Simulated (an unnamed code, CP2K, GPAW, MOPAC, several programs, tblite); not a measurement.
## Many methods on one cell: CsHgF3 (Pm-3m)

A 5-atom cell of CsHgF3 started from a crystallographic database, relaxed with r2SCAN in the unnamed code, was computed with several methods. It is cubic, Pm-3m (No. 221); a = 4.585 Å in the conventional setting, 19.28 Å³ an atom. Cs has 12 F at 3.24 Å; Hg has 6 F at 2.29 Å; F has 2 Hg at 2.29 Å and 4 Cs at 3.24 Å. The values are computed, spin-unpolarised, and not measurements.

```yaml
crystal:
  lattice:
    - [4.58537, 0.00000, 0.00000]
    - [0.00000, 4.58537, 0.00000]
    - [0.00000, 0.00000, 4.58537]
  atoms:
    - { symbol: Cs, position: [0.00000, 0.00000, 0.00000] }
    - { symbol: Hg, position: [0.50000, 0.50000, 0.50000] }
    - { symbol: F, position: [0.00000, 0.50000, 0.50000] }
    - { symbol: F, position: [0.50000, 0.00000, 0.50000] }
    - { symbol: F, position: [0.50000, 0.50000, 0.00000] }
```

Gaps and times are for a single point on this cell; volume and bulk modulus come from each method's own relaxation or energy curve at fixed shape. Times are rough, from shared hosts (Arm Neoverse V1), and each method has its own mesh and cell size. A dagger marks a closed or tiny gap in a crystal that DFT finds insulating: a failure of the method or a wrong SCF state. PM6 (MOPAC) and GFN1-xTB (tblite): levels, charges or heat of formation failed a check of plausibility, so no values are given. PM6 (MOPAC), PM7 (MOPAC), GFN1-xTB (tblite), GFN2-xTB (tblite) treat a cluster of cells at its zone centre, which samples few k points: where these miss a band edge, the gap comes out too large for that reason alone. Gaps from k meshes are read at a limited set of points (mesh, symmetry points, PBE's band edges), so each method's own least gap may be somewhat smaller. xTB and the PM methods were fitted mostly to molecules, and can miss a solid's gap by electronvolts. Minimal bases can be far off for gaps. GLLB-SC's gap includes the derivative discontinuity. d marks a direct gap, i an indirect one (no mark: not told apart), a dash a value that wasn't computed or didn't pass its checks.

```json
{"method": "PM6 (MOPAC)", "kind": "semi-empirical", "gap (eV)": "–", "own volume (Å³/atom)": "–", "bulk modulus (GPa)": "–", "atoms computed": "40", "processor time": "–"}
{"method": "PM7 (MOPAC)", "kind": "semi-empirical", "gap (eV)": "1.79", "own volume (Å³/atom)": "–", "bulk modulus (GPa)": "–", "atoms computed": "40", "processor time": "–"}
{"method": "light PBE (260 eV, its own mesh)", "kind": "light plane-wave", "gap (eV)": "0.75 i", "own volume (Å³/atom)": "–", "bulk modulus (GPa)": "–", "atoms computed": "5", "processor time": "1.4 s"}
{"method": "GFN1-xTB (tblite)", "kind": "tight binding", "gap (eV)": "–", "own volume (Å³/atom)": "–", "bulk modulus (GPa)": "–", "atoms computed": "40", "processor time": "–"}
{"method": "GFN2-xTB (tblite)", "kind": "tight binding", "gap (eV)": "3.83", "own volume (Å³/atom)": "–", "bulk modulus (GPa)": "–", "atoms computed": "40", "processor time": "–"}
{"method": "PBE", "kind": "semilocal", "gap (eV)": "0.67 i", "own volume (Å³/atom)": "20.32", "bulk modulus (GPa)": "49", "atoms computed": "5", "processor time": "4.6 s"}
{"method": "r2SCAN", "kind": "semilocal", "gap (eV)": "1.23 i", "own volume (Å³/atom)": "19.28", "bulk modulus (GPa)": "60", "atoms computed": "5", "processor time": "12 s"}
{"method": "PBE/SZV (CP2K)", "kind": "small basis", "gap (eV)": "overlap 0.18†", "own volume (Å³/atom)": "–", "bulk modulus (GPa)": "–", "atoms computed": "5", "processor time": "–"}
{"method": "GLLB-SC (GPAW)", "kind": "model potential", "gap (eV)": "2.53", "own volume (Å³/atom)": "–", "bulk modulus (GPa)": "–", "atoms computed": "5", "processor time": "–"}
{"method": "PBE/DZVP (CP2K)", "kind": "small basis", "gap (eV)": "0.61 i", "own volume (Å³/atom)": "–", "bulk modulus (GPa)": "–", "atoms computed": "5", "processor time": "–"}
```

Against r2SCAN (1.23 eV) and with closed or daggered gaps left aside, the nearest gap at the points sampled is that of light PBE (260 eV, its own mesh) (-0.48 eV) and the farthest that of GFN2-xTB (tblite) (+2.60 eV). r2SCAN is only a yardstick of convenience: semilocal gaps usually lie below measured ones, which GLLB-SC and hybrids aim to mend.

Spin-orbit coupling is left out, which matters wherever the heavy atoms make up the band edges.
